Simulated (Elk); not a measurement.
# Sb (Pm-3m) in Elk: a series of runs

One crystal, Sb, is run at these levels: TB-mBJ; tasks: bands dos, band structure.

Program: Elk 11.2.3 (patched build). These are calculated values, not measurements. Logs are shortened: lines on timing, memory, paths and dates and some standing lists are left out, and cuts for length are marked.

## Step 1: Starting point

It takes space group Pm-3m (No. 221, cubic). Conventional cell: a = 3.160 Å, b = 3.160 Å, c = 3.160 Å, α = 90.00°, β = 90.00°, γ = 90.00°. Sb (site symmetry m-3m) has 6 Sb at 3.16 Å as nearest neighbours.

This isn't the form of Sb at room conditions, which is rhombohedral.

## Step 2: Bands dos, TB-mBJ

Input file elk.in:

```
tasks
  0
  21
  10

xctype
  100 208 12

rgkmax
  8.0

gmaxvr
  14.0

lmaxapw
  9

lmaxo
  8

nrmtscf
  1.5

nempty
  8

epsengy
  1e-05

maxscl
  120

stype
  3

swidth
  0.001837466

mixtype
  1

beta0
  0.15

metagga
  .true.

wplot
  200 100 1
  -0.6 0.5

plot1d
  6 80
  0.0 0.0 0.0
  0.0 0.5 0.0
  0.5 0.5 0.0
  0.0 0.0 0.0
  0.5 0.5 0.5
  0.0 0.5 0.0

sppath
  './'

avec
  5.97153455382 0.00000000000 0.00000000000
  0.00000000000 5.97153455382 0.00000000000
  0.00000000000 0.00000000000 5.97153455382

atoms
  1
  'Sb.in'
  1
  0.0000000000 0.0000000000 0.0000000000   0.000 0.000 0.000

ngridk
  8 8 8
```

Input file Sb.in:

```
 'Sb'                                       : spsymb
 'antimony'                                 : spname
  -51.0000                                  : spzn
   221954.9021                              : spmass
  0.280056E-06    2.6000    44.3358    600    : rminsp, rmt, rmaxsp, nrmt
  17                                        : nstsp
   1   0   1   2.00000  T                   : nsp, lsp, ksp, occsp, spcore
   2   0   1   2.00000  T
   2   1   1   2.00000  T
   2   1   2   4.00000  T
   3   0   1   2.00000  T
   3   1   1   2.00000  T
   3   1   2   4.00000  T
   3   2   2   4.00000  T
   3   2   3   6.00000  T
   4   0   1   2.00000  T
   4   1   1   2.00000  T
   4   1   2   4.00000  T
   4   2   2   4.00000  F
   4   2   3   6.00000  F
   5   0   1   2.00000  F
   5   1   1   1.00000  F
   5   1   2   2.00000  F
   1                                        : apword
    0.1500   0  F                           : apwe0, apwdm, apwve
   0                                        : nlx
   5                                        : nlorb
   0   2                                    : lorbl, lorbord
    0.1500   0  F                           : lorbe0, lorbdm, lorbve
    0.1500   1  F
   1   2                                    : lorbl, lorbord
    0.1500   0  F                           : lorbe0, lorbdm, lorbve
    0.1500   1  F
   2   2                                    : lorbl, lorbord
    0.1500   0  F                           : lorbe0, lorbdm, lorbve
    0.1500   1  F
   2   2                                    : lorbl, lorbord
    0.1500   0  F                           : lorbe0, lorbdm, lorbve
   -1.2137   0  T
   0   2                                    : lorbl, lorbord
    0.1500   0  F                           : lorbe0, lorbdm, lorbve
   -0.4804   0  T
```

Potentials or basis: APW+lo.

Command:

```
> OMP_NUM_THREADS=2 elk
```

INFO.OUT:

```text
┌─────────────────────────┐
│ Elk code version 11.2.3 │
└─────────────────────────┘

All units are atomic (Hartree, Bohr, etc.)

┌─────────────────────────────────────────────────┐
│ Ground-state run starting from atomic densities │
└─────────────────────────────────────────────────┘

Lattice vectors :
   5.971534554       0.000000000       0.000000000
   0.000000000       5.971534554       0.000000000
   0.000000000       0.000000000       5.971534554

Reciprocal lattice vectors :
   1.052189391       0.000000000       0.000000000
   0.000000000       1.052189391       0.000000000
   0.000000000       0.000000000       1.052189391

Unit cell volume      :    212.9402938
Brillouin zone volume :    1.164881521

Muffin-tin inner radius fraction :   0.1000000000E-01

Nuclei treated as point charges

Species : 1 (Sb)
 parameters loaded from : Sb.in
 name : antimony
 nuclear charge    :   -51.00000000
 electronic charge :    51.00000000
 atomic mass :    221954.9021
 muffin-tin radius :    2.600000000
 number of radial points in muffin-tin :   1797
 inner part over the whole radius :   0.9972119356E-02
 number on inner part of muffin-tin    :   1187
 approximate nuclear radius :   0.8886795689E-04
 number of mesh points to nuclear radius :    436
 atomic positions (lattice), magnetic fields (Cartesian) :
  1 :   0.00000000  0.00000000  0.00000000    0.00000000  0.00000000  0.00000000

Total number of atoms per unit cell :    1
Total muffin-tin volume :    73.62217664
 ratio of muffin-tin to unit cell volume :   0.3457409367

Spin treatment :
 spin-unpolarised

Number of Bravais lattice symmetries :   48
Number of crystal symmetries         :   48
Crystal has inversion symmetry
Real symmetric eigensolver will be used

k-point grid :      8     8     8
k-point offset :    0.000000000       0.000000000       0.000000000
k-point set is reduced with full crystal symmetry group
Total number of k-points :       35

Muffin-tin radius times maximum |G+k| :    8.000000000
 using average radius
Maximum |G+k| for APW functions       :    3.076923077
Maximum (1/2)|G+k|²                   :    4.733727811
Maximum |G| for potential and density :    16.00000000
Constant for pseudocharge density :   10
 order of it for each species :   17
 order of it for pair densities of each species (exact exchange by exxq0 0: 19) :   13
Radial integration step length :    1

G-vector grid sizes :     32    32    32
Number of G-vectors :    14771

Maximum angular momentum used for
[... 48 lines left out ...]
 core electron kinetic       :      6766.2268035726
 Coulomb                     :     -13344.024713587
 Coulomb potential           :     -10610.983871670
 nuclear-nuclear             :     -617.91577002683
 electron-nuclear            :     -14850.555522072
 Madelung                    :     -8038.5327777517
 xc potential                :     -454.02961785460
 exchange                    :      0.0000000000000
 correlation                 :      0.0000000000000
 electron entropic           :    -0.48610825691921E-03
 total energy                :     -6396.5225309712
[... 9 lines left out ...]
Charges :
 core                        :    36.00000000
 valence                     :    15.00000000
 interstitial                :    1.091390787
 muffin-tins (core leakage)
  species : 1 (Sb)
   atom 1                    :    49.90860921     (  0.2078070984E-03)
 total in muffin-tins        :    49.90860921
 total calculated charge     :    50.99977742
 total charge                :    51.00000000
 error                       :   0.2225815599E-03

Tran-Blaha '09 constant c :    1.311334012

┌─────────────────┐
│ Loop number : 2 │
└─────────────────┘

Energies :
 Fermi                       :    -0.11210690783181
 sum of occupied eigenvalues :     -4025.3575958874
 electron kinetic            :      6877.7151675732
 core electron kinetic       :      6720.4035567533
 Coulomb                     :     -13252.624783002
 Coulomb potential           :     -10589.308435012
 nuclear-nuclear             :     -617.91577002683
 electron-nuclear            :     -14690.034320879
 Madelung                    :     -7957.9705654966
 xc potential                :     -313.76432844888
 exchange                    :      0.0000000000000
 correlation                 :      0.0000000000000
 electron entropic           :    -0.35264409767941E-03
 total energy                :     -6374.9099680734
[... 9 lines left out ...]
Charges :
 core                        :    36.00000000
 valence                     :    15.00000000
 interstitial                :    1.611393700
 muffin-tins (core leakage)
  species : 1 (Sb)
   atom 1                    :    49.38860630     (  0.4671300731E-03)
 total in muffin-tins        :    49.38860630
 total calculated charge     :    50.99951832
 total charge                :    51.00000000
 error                       :   0.4816806730E-03

Tran-Blaha '09 constant c :    1.214494269

RMS change in Kohn-Sham potential (target) :    551.6117520     (   1000000.000    )
Absolute change in total energy (target)   :    21.61256290     (  0.1000000000E-05)

[... 15 loops left out; their totals and residuals stand in TOTENERGY.OUT and RMSDVS.OUT ...]

┌──────────────────┐
│ Loop number : 18 │
└──────────────────┘

Energies :
 Fermi                       :     0.20906756105619
 sum of occupied eigenvalues :     -3935.3829202548
 electron kinetic            :      6845.0457756726
 core electron kinetic       :      6698.9315635125
 Coulomb                     :     -13157.868953524
 Coulomb potential           :     -10549.030105577
 nuclear-nuclear             :     -617.91577002683
 electron-nuclear            :     -14541.793471362
 Madelung                    :     -7883.3539007356
 xc potential                :     -231.39859035013
 exchange                    :      0.0000000000000
 correlation                 :      0.0000000000000
 electron entropic           :    -0.27076590146402E-03
 total energy                :     -6312.8234486176
[... 9 lines left out ...]
Charges :
 core                        :    36.00000000
 valence                     :    15.00000000
 interstitial                :    2.120739271
 muffin-tins (core leakage)
  species : 1 (Sb)
   atom 1                    :    48.87926073     (  0.7347088870E-03)
 total in muffin-tins        :    48.87926073
 total calculated charge     :    50.99925016
 total charge                :    51.00000000
 error                       :   0.7498351609E-03

Tran-Blaha '09 constant c :    1.155041819

RMS change in Kohn-Sham potential (target) :   0.1667039119E-01 (   1000000.000    )
Absolute change in total energy (target)   :   0.2597198545E-06 (  0.1000000000E-05)

Convergence targets achieved

┌──────────────────┐
│ Loop number : 19 │
└──────────────────┘

Energies :
 Fermi                       :     0.20906756089533
 sum of occupied eigenvalues :     -3935.3829202959
 electron kinetic            :      6845.0457755942
 core electron kinetic       :      6698.9315633495
 Coulomb                     :     -13157.868953602
 Coulomb potential           :     -10549.030105467
 nuclear-nuclear             :     -617.91577002683
 electron-nuclear            :     -14541.793471623
 Madelung                    :     -7883.3539008682
 xc potential                :     -231.39859042350
 exchange                    :      0.0000000000000
 correlation                 :      0.0000000000000
 electron entropic           :    -0.27076590154215E-03
 total energy                :     -6312.8234487732
[... 9 lines left out ...]
Charges :
 core                        :    36.00000000
 valence                     :    15.00000000
 interstitial                :    2.120739270
 muffin-tins (core leakage)
  species : 1 (Sb)
   atom 1                    :    48.87926073     (  0.7347088878E-03)
 total in muffin-tins        :    48.87926073
 total calculated charge     :    50.99925016
 total charge                :    51.00000000
 error                       :   0.7498351615E-03

Tran-Blaha '09 constant c :    1.155041819

┌──────────────────────────────┐
│ Self-consistent loop stopped │
└──────────────────────────────┘

Warning : core states of species 1 leak from the muffin-tin :   0.7347088878E-03

Wrote STATE.OUT
```

BANDLINES.OUT:

```text
0.000000000      -2.184673966
   0.000000000       2.154942070

  0.5260946956      -2.184673966
  0.5260946956       2.154942070

   1.052189391      -2.184673966
   1.052189391       2.154942070

   1.796199645      -2.184673966
   1.796199645       2.154942070

   2.707422387      -2.184673966
   2.707422387       2.154942070

   3.451432641      -2.184673966
   3.451432641       2.154942070
```

It took 38 s on 2 threads of Arm Neoverse V2, shared host; peak memory 0.1 GiB.

Results:

| Quantity | Value |
| --- | --- |
| Band gap along the path | none (metal or under the smearing width) |
| Density of states at the Fermi level | 1.00 states/eV per cell |

Levels at the corners of the path, in eV from the Fermi level:
```csv
point,band 3,band 4,band 5,band 6,band 7,band 8,band 9,band 10,band 11,band 12
Γ,-29.79,-29.79,-29.79,-11.89,3.24,3.24,3.24,6.88,6.88,8.43
X,-29.82,-29.81,-29.79,-9.66,-5.13,5.09,5.09,9.00,10.94,11.49
M,-29.82,-29.82,-29.73,-7.29,-3.28,-3.28,2.62,6.96,13.15,13.60
Γ,-29.79,-29.79,-29.79,-11.89,3.24,3.24,3.24,6.88,6.88,8.43
R,-29.85,-29.73,-29.73,-4.64,-1.54,-1.54,-1.54,5.04,5.04,5.04
X,-29.82,-29.81,-29.79,-9.66,-5.13,5.09,5.09,9.00,10.94,11.49
```

States per cell in windows of 1 eV (zero at the Fermi level; states under -8 eV left out):
```tsv
from (eV)	total	Sb1_p	Sb1_s	Sb1_d	Sb1_f
-8.0	0.35	0.02	0.24	0.00	0.00
-7.0	0.12	0.01	0.08	0.00	0.00
-6.0	0.03	0.00	0.02	0.00	0.00
-5.0	0.23	0.10	0.00	0.00	0.00
-4.0	0.69	0.31	0.01	0.01	0.00
-3.0	0.75	0.35	0.02	0.01	0.00
-2.0	0.73	0.35	0.03	0.02	0.00
-1.0	0.62	0.29	0.04	0.02	0.00
0.0	0.43	0.20	0.03	0.02	0.00
1.0	0.58	0.28	0.04	0.02	0.00
2.0	0.64	0.30	0.04	0.03	0.00
3.0	0.70	0.32	0.03	0.04	0.01
4.0	0.86	0.35	0.02	0.06	0.01
5.0	0.57	0.16	0.01	0.06	0.01
6.0	0.47	0.09	0.00	0.06	0.01
7.0	0.59	0.05	0.00	0.10	0.01
```

Caveat: this is a model potential without an energy functional, so only levels have meaning; spin-orbit coupling is left out, which moves the levels of the heavy elements; some core charge leaks from the spheres.

## Step 3: Band structure, TB-mBJ, spin-orbit coupling, no magnetisation

elk.in, as its differences from that of step 2:

```diff
@@ -3,3 +3,2 @@
   21
-  10
 
@@ -24,3 +23,3 @@
 nempty
-  8
+  12
 
@@ -38,2 +37,8 @@
 
+spinorb
+  .true.
+
+cmagz
+  .true.
+
 mixtype
@@ -46,6 +51,2 @@
   .true.
-
-wplot
-  200 100 1
-  -0.6 0.5
 
@@ -75,2 +76,2 @@
 ngridk
-  8 8 8
+  6 6 6
```

Sb.in is that of step 2.

Potentials or basis: APW+lo.

Command:

```
> OMP_NUM_THREADS=2 elk
```

Wall time 85 s (2 threads of Arm Neoverse V2, shared host); peak memory 0.28 GiB.

It converged, with:

```
Band gap along the path              : none (metal or under the smearing width)
Density of states at the Fermi level : 1.16 states/eV per cell
```

Levels at the corners of the path, in eV from the Fermi level:
| point | band 11 | band 12 | band 13 | band 14 | band 15 | band 16 | band 17 | band 18 |
| --- | --- | --- | --- | --- | --- | --- | --- | --- |
| Γ | -12.13 | -12.13 | 2.44 | 2.44 | 3.28 | 3.28 | 3.28 | 3.28 |
| X | -9.90 | -9.90 | -5.39 | -5.39 | 4.50 | 4.50 | 5.19 | 5.19 |
| M | -7.52 | -7.52 | -3.73 | -3.73 | -3.35 | -3.35 | 2.39 | 2.39 |
| Γ | -12.13 | -12.13 | 2.44 | 2.44 | 3.28 | 3.28 | 3.28 | 3.28 |
| R | -4.87 | -4.87 | -2.24 | -2.24 | -1.56 | -1.56 | -1.56 | -1.56 |
| X | -9.90 | -9.90 | -5.39 | -5.39 | 4.50 | 4.50 | 5.19 | 5.19 |

Caveat: this is a model potential without an energy functional, so only levels have meaning; spin-orbit coupling enters by a second variation, which tends to give splittings of heavy p shells too low and no reliable volumes; some core charge leaks from the spheres.

## Step 4: The reference run

An earlier run on the cell as given: functional PBEsol; potentials or basis APW+lo converged; rgkmax 10; k mesh 8 × 8 × 8; occupations fermi-dirac, width 0.05 eV; no spin polarisation.

* Band gap on the k mesh: none (metal or under the smearing width)
* Density of states at the Fermi level: 0.99 states/eV per cell
